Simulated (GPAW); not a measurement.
A calculation with GPAW 26.7.0 of TiZn3 (cli, structure from a P1 CIF):

TiZn3.cif

```cif
data_TiZn3
_cell_length_a 3.88083322
_cell_length_b 3.88083322
_cell_length_c 3.88083322
_cell_angle_alpha 90.00000000
_cell_angle_beta 90.00000000
_cell_angle_gamma 90.00000000
_space_group_name_H-M_alt 'P1'
_space_group_name_Hall 'P 1'
_space_group_IT_number 1
loop_
_space_group_symop_operation_xyz
'x,y,z'
loop_
_atom_site_label
_atom_site_type_symbol
_atom_site_symmetry_multiplicity
_atom_site_Wyckoff_symbol
_atom_site_fract_x
_atom_site_fract_y
_atom_site_fract_z
_atom_site_occupancy
Zn1 Zn 1 a 0.5000000000 0.0000000000 0.5000000000 1
Zn2 Zn 1 a 0.5000000000 0.5000000000 0.0000000000 1
Zn3 Zn 1 a 0.0000000000 0.5000000000 0.5000000000 1
Ti1 Ti 1 a 0.0000000000 0.0000000000 0.0000000000 1
```

Potentials or basis: GPAW PAW data sets (gpaw-data 1.2.1), pw.

Launch:

```console
$ OMP_NUM_THREADS=1 gpaw run TiZn3.cif -p 'mode=PW(600),xc=PBE,kpts={size:(7,7,7),gamma:True},occupations={name:fermi-dirac,width:0.05},nbands=40,convergence={density:1e-05,energy:1e-05},maxiter=150,txt=gpaw.txt' --properties efs -w gs.gpw
```

The cell comes from a database or a generator and needn't be the stable form of this composition.

Problem. Write the same calculation in another form: ASE script, structure typed inline.

Solution. As run:

File run.py:

```python
from ase import Atoms
from ase.dft.bandgap import bandgap
from ase.io import write
from ase.units import Bohr, GPa
from gpaw import GPAW, PW
from gpaw.elf import elf_from_dft_calculation

atoms = Atoms(['Zn', 'Zn', 'Zn', 'Ti'],
              cell=[[3.88083322, 0.0, 0.0],
                    [0.0, 3.88083322, 0.0],
                    [0.0, 0.0, 3.88083322]],
              scaled_positions=[[0.5, 0.0, 0.5],
                                [0.5, 0.5, 0.0],
                                [0.0, 0.5, 0.5],
                                [0.0, 0.0, 0.0]],
              pbc=True)

calc = GPAW(mode=PW(600),
            xc='PBE',
            kpts={'size': (7, 7, 7), 'gamma': True},
            occupations={'name': 'fermi-dirac', 'width': 0.05},
            nbands=40,
            convergence={'density': 1e-05, 'energy': 1e-05},
            maxiter=150,
            txt='gpaw.txt')
atoms.calc = calc
energy = atoms.get_potential_energy()
forces = atoms.get_forces()
stress = atoms.get_stress()
calc.write('gs.gpw')
write('result.traj', atoms)
print(f'Energy: {energy:.6f} eV')
print('Forces (eV/A):')
print(forces.round(4))
print('Stress (GPa):', (stress / GPa).round(3))
print('Fermi level:', round(calc.get_fermi_level(), 4), 'eV')
print(f'Gap: {bandgap(calc)[0]:.4f} eV, direct: {bandgap(calc, direct=True)[0]:.4f} eV')

# fields on the real-space grid
write('density.cube', atoms, data=calc.get_pseudo_density() * Bohr**3)
write('potential.cube', atoms, data=calc.get_electrostatic_potential())
write('elf.cube', atoms, data=elf_from_dft_calculation(calc).data)
```

Potentials or basis: GPAW PAW data sets (gpaw-data 1.2.1), pw.

Command:

```bash
$ OMP_NUM_THREADS=1 python run.py
```

Both were run:

|  | cli, structure from a P1 CIF | ASE script, structure typed inline |
| --- | --- | --- |
| Pressure | 3.1 GPa | 3.1 GPa |
| Band gap on the k mesh | none (metal or under the smearing width) | none (metal or under the smearing width) |

Keys that steer only the numerical path or the files written may differ.

Run times: of two timed runs behind this (PBE single point; inputs of 4 atoms), the shorter took 27 s of wall time and the longer 28 s, on one thread of Intel Xeon Platinum 8488C (Sapphire Rapids). The hosts were shared with other jobs.
